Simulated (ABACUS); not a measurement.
# NbAl3 (I4/mmm) in ABACUS: equation of state, part 2 of 2

ABACUS 3.10.1. Earlier steps stand in the parts before.

### Step 7. Equation of state, PBE, 16.40 Å³/atom (volume scaled by 1.04)

File INPUT:

```
INPUT_PARAMETERS
suffix              NbAl3
calculation         scf
basis_type          pw
pseudo_dir          ./
symmetry            1
dft_functional      pbe
ecutwfc             82
pseudo_rcut         10
nspin               1
nbands              15
ks_solver           dav
smearing_method     fd
smearing_sigma      0.00367493
scf_thr             1e-08
scf_nmax            100
mixing_type         broyden
mixing_beta         0.7
cal_force           1
cal_stress          1
kpar                4
```

File STRU:

```
ATOMIC_SPECIES
Nb 92.9064 Nb.upf
Al 26.9815 Al.upf

LATTICE_CONSTANT
1.8897261246

LATTICE_VECTORS
-1.9422092751 1.9422092751 4.3489364413
1.9422092751 -1.9422092751 4.3489364413
1.9422092751 1.9422092751 -4.3489364413

ATOMIC_POSITIONS
Direct

Nb
0.0
1
0.0000000000 0.0000000000 0.0000000000 1 1 1

Al
0.0
3
0.2500000000 0.7500000000 0.5000000000 1 1 1
0.7500000000 0.2500000000 0.5000000000 1 1 1
0.5000000000 0.5000000000 0.0000000000 1 1 1
```

File KPT:

```
K_POINTS
0
Gamma
10 10 10 0 0 0
```

Potentials or basis: PseudoDojo NC SR 0.4.1 PBE standard, plane waves.

The run is started by

```bash
$ OMP_NUM_THREADS=1 mpirun -np 4 abacus > log
```

running log:

```text
ABACUS v3.10.1

               Atomic-orbital Based Ab-initio Computation at UStc

 ------------------------------------------------------------------------------------

 READING GENERAL INFORMATION
                           global_out_dir = OUT.NbAl3/
                           global_in_card = INPUT
                               pseudo_dir = ./
                              orbital_dir =
                                    DSIZE = 4
                                    GSIZE = 1

 READING UNITCELL INFORMATION
                                    ntype = 2
                  lattice constant (Bohr) = 1.88973
              lattice constant (Angstrom) = 1

 READING ATOM TYPE 1
                               atom label = Nb
                      L=0, number of zeta = 1
                      L=1, number of zeta = 1
                      L=2, number of zeta = 1
             number of atom for this type = 1

 READING ATOM TYPE 2
                               atom label = Al
                      L=0, number of zeta = 1
                      L=1, number of zeta = 1
                      L=2, number of zeta = 1
             number of atom for this type = 3

                        TOTAL ATOM NUMBER = 4
DIRECT COORDINATES
    atom                   x                   y                   z     mag                  vx                  vy                  vz
taud_Nb1            0.0000000000        0.0000000000        0.0000000000  0.0000        0.0000000000        0.0000000000        0.0000000000
taud_Al1            0.2500000000        0.7500000000        0.5000000000  0.0000        0.0000000000        0.0000000000        0.0000000000
taud_Al2            0.7500000000        0.2500000000        0.5000000000  0.0000        0.0000000000        0.0000000000        0.0000000000
taud_Al3            0.5000000000        0.5000000000        0.0000000000  0.0000        0.0000000000        0.0000000000        0.0000000000

                          Volume (Bohr^3) = 442.825
                             Volume (A^3) = 65.6198

 Lattice vectors: (Cartesian coordinate: in unit of a_0)
             -1.94221            +1.94221            +4.34894
             +1.94221            -1.94221            +4.34894
             +1.94221            +1.94221            -4.34894
 Reciprocal vectors: (Cartesian coordinate: in unit of 2 pi/a_0)
                   +0           +0.257439           +0.114971
            +0.257439                  +0           +0.114971
            +0.257439           +0.257439                  +0
[... 312 lines left out ...]
----------------------------------------------------------
     Energy           Rydberg                 eV
----------------------------------------------------------
 E_KohnSham     -138.6013788398      -1885.7685028780
 E_KS(sigma->0) -138.6012058188      -1885.7661488071
 E_Harris       -138.6018484247      -1885.7748919083
 E_band         -7.7163121374        -104.9858126154
 E_one_elec     -40.4779436072       -550.7306763804
 E_Hartree      29.5673658026        402.2846497656
 E_xc           -32.7111662538       -445.0582492773
 E_Ewald        -94.9792887395       -1292.2595188441
 E_entropy(-TS) -0.0003460419        -0.0047081418
 E_descf        0.0000000000         0.0000000000
 E_exx          0.0000000000         0.0000000000
 E_Fermi        0.8031600746         10.9275534209
----------------------------------------------------------

 charge density convergence is achieved
 final etot is -1885.7685029 eV
 EFERMI = 10.927553421 eV

 STATE ENERGY(eV) AND OCCUPATIONS    NSPIN == 1
 1/26 kpoint (Cartesian) = 0.0000 0.0000 0.0000 (5551 pws)
       1       -43.7151     0.00200000
       2       -19.8797     0.00200000
       3       -19.8797     0.00200000
       4       -19.7248     0.00200000
       5       0.705776     0.00200000
       6        7.18945     0.00200000
       7        8.15617     0.00200000
       8        8.36918     0.00200000
       9        8.90053     0.00200000
      10        8.90053     0.00200000
      11        10.9756    0.000553331
      12        12.4656    8.74250e-17
      13        12.4656    8.74250e-17
      14        12.5971    6.30174e-18
      15        13.1589    8.31450e-23
[... 71 lines left out ...]
       2       -19.9374     0.00800000
       3       -19.8756     0.00800000
       4       -19.7222     0.00800000
       5        3.55847     0.00800000
       6        3.65663     0.00800000
       7        6.67134     0.00800000
       8        7.86181     0.00800000
       9        8.85773     0.00800000
      10        9.73072     0.00800000
      11        10.5994     0.00798872
      12        12.3787    1.98806e-15
      13        12.7031    3.02719e-18
      14        13.6472    1.90964e-26
      15        13.6783    1.02331e-26

[... levels at 20 further k points ...]

------------------------------------------------------------------------------------------
 TOTAL-FORCE (eV/Angstrom)
------------------------------------------------------------------------------------------
                       Nb1         0.0000000000         0.0000000000         0.0000000000
                       Al1         0.0000000000         0.0000000000         0.0000000000
                       Al2         0.0000000000         0.0000000000         0.0000000000
                       Al3         0.0000000000         0.0000000000         0.0000000000
------------------------------------------------------------------------------------------

----------------------------------------------------------------
 TOTAL-STRESS (KBAR)
----------------------------------------------------------------
       -32.3080536579         0.0000000000         0.0000000000
         0.0000000000       -32.3080536579        -0.0000000000
        -0.0000000000        -0.0000000000       -27.8504657565
----------------------------------------------------------------
 TOTAL-PRESSURE: -30.822191 KBAR

 --------------------------------------------
 !FINAL_ETOT_IS -1885.7685028780097127 eV
 --------------------------------------------
```

Results:

```yaml
Free_energy: -1885.7685 eV
Pressure: -3.1 GPa
Band_gap_on_the_k_mesh: none (metal or under the smearing width)
```

Caveat: there are fewer bands than atomic start orbitals, so a level may be missed at k points of high symmetry.

### Step 8. Equation of state, PBE, 16.72 Å³/atom (volume scaled by 1.06)

INPUT is that of step 7.

Changes to STRU since step 7:

```diff
@@ -8,5 +8,5 @@
 LATTICE_VECTORS
--1.9422092751 1.9422092751 4.3489364413
-1.9422092751 -1.9422092751 4.3489364413
-1.9422092751 1.9422092751 -4.3489364413
+-1.9545803683 1.9545803683 4.3766374202
+1.9545803683 -1.9545803683 4.3766374202
+1.9545803683 1.9545803683 -4.3766374202
```

KPT is that of step 7.

The run is started by

```bash
$ OMP_NUM_THREADS=1 mpirun -np 4 abacus > log
```

Results (log left out):

| Property | Result |
| --- | --- |
| Free energy | -1885.7361 eV |
| Pressure | -5.2 GPa |
| Band gap on the k mesh | none (metal or under the smearing width) |

Caveat: there are fewer bands than atomic start orbitals, so a level may be missed at k points of high symmetry.

### Step 9. Equation of state, PBE

Potentials or basis: PseudoDojo NC SR 0.4.1 PBE standard, plane waves.

This step only gathers the single runs of the series.

Results:

- Equilibrium volume: 15.99 Å³/atom
- Bulk modulus at fixed shape and positions: 127 GPa
- Pressure derivative of the bulk modulus: 4.1

Energy against volume, from the lowest point:
```csv
volume (Å³/atom),energy (meV/atom)
14.828,37.91
15.143,19.35
15.459,7.25
15.774,0.99
16.089,0.00
16.405,3.79
16.720,11.90
```

Caveat: the cell was scaled at fixed shape and fractional positions, which overstates the stiffness of a crystal with free parameters, most of all of layers and chains.
